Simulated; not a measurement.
A surface is cut from this relaxed crystal of Be5Au:

```yaml
crystal:
  lattice:
    - [0.00000, 3.05665, 3.05665]
    - [3.05665, 0.00000, 3.05665]
    - [3.05665, 3.05665, 0.00000]
  atoms:
    - { symbol: Be, position: [0.37534, 0.87398, 0.37534] }
    - { symbol: Be, position: [0.37534, 0.37534, 0.87398] }
    - { symbol: Be, position: [0.37534, 0.37534, 0.37534] }
    - { symbol: Be, position: [0.87398, 0.37534, 0.37534] }
    - { symbol: Be, position: [0.75000, 0.75000, 0.75000] }
    - { symbol: Au, position: [0.00000, 0.00000, 0.00000] }
```

Miller indices refer to the conventional cell of F-43m (No. 216), a = 6.113 Å, b = 6.113 Å, c = 6.113 Å, α = 90.00°, β = 90.00°, γ = 90.00°.

The (100) slab of 16 planes, 11.5 Å thick with 15 Å of vacuum as cut; outer planes Au (top) and Be (bottom).

Method: DFT PBE, scalar-relativistic, plane waves, PAW. Settings: cutoff 420 eV, Γ-centred mesh 8×8×1 on the computed 24-atom cell, Gaussian smearing of 0.10 eV; no spin polarisation. A dipole correction removes the field between periodic images along c.

Read from the bulk's Fermi level, the relaxed top face's work function is 4.38 eV: the slab is thin for this quantity. The slab's inner planes relax by over 3 % too, so it holds no bulk-like region.

Results for the relaxed slab:

| Item | Value |
| --- | --- |
| Surface energy (mean of both faces) | 2.09 J/m² |
| Work function | 4.65 eV (top), 5.06 eV (bottom) |
| Dipole of the slab along +c, per cell | 0.0426 e·Å |

Relaxation lowers the energy by 0.234 J/m² a face; the largest move is 0.241 Å.

```csv
plane (bottom to top),atoms,"spacing to next, bulk (Å)",relaxed (Å),change (%)
1,Be2,0.766,0.597,-22.1
2,Be,0.766,0.791,+3.2
3,Be2,0.762,1.013,+33.0
4,Au,0.762,0.567,-25.6
5,Be2,0.766,0.733,-4.4
6,Be,0.766,0.861,+12.4
7,Be2,0.762,0.758,-0.5
8,Au,0.762,0.778,+2.1
9,Be2,0.766,0.741,-3.3
10,Be,0.766,0.792,+3.4
11,Be2,0.762,0.740,-3.0
12,Au,0.762,0.753,-1.3
13,Be2,0.766,0.977,+27.5
14,Be,0.766,0.645,-15.8
15,Be2,0.762,0.436,-42.8
16,Au,,,
```

Spin-orbit coupling is left out, which matters for the bands of heavy elements.

γ = (E_slab − N·E_bulk)/2A = 4.885 eV / (2 × 18.69 Å²) = 130.7 meV/Å² = 2.09 J/m², with N = 24 atoms. The faces differ by 0.41 eV because the slab carries a dipole: a dipole layer of p per area A shifts the vacuum level by e·p/(ε0·A) = 180.95 V·Å × 0.0426 e·Å / 18.69 Å² = 0.41 eV.

Wall-clock times, where recorded: PBE cell relaxation (6 atoms), 5.4 s; PBE single point (2 runs, 6 to 24 atoms), 4.3 to 45 s each; PBE relaxation (24 atoms), 2.9 min. They ran on 4 threads of Arm Neoverse V2. Launch command: `dft run input.yaml --threads 4 --pin off --max-ram 10240MiB --backend cpu --events-out ev --progress --plain --runs-dir out`. This isn't a like-for-like benchmark. The hosts were shared with other jobs. The program was a development build.
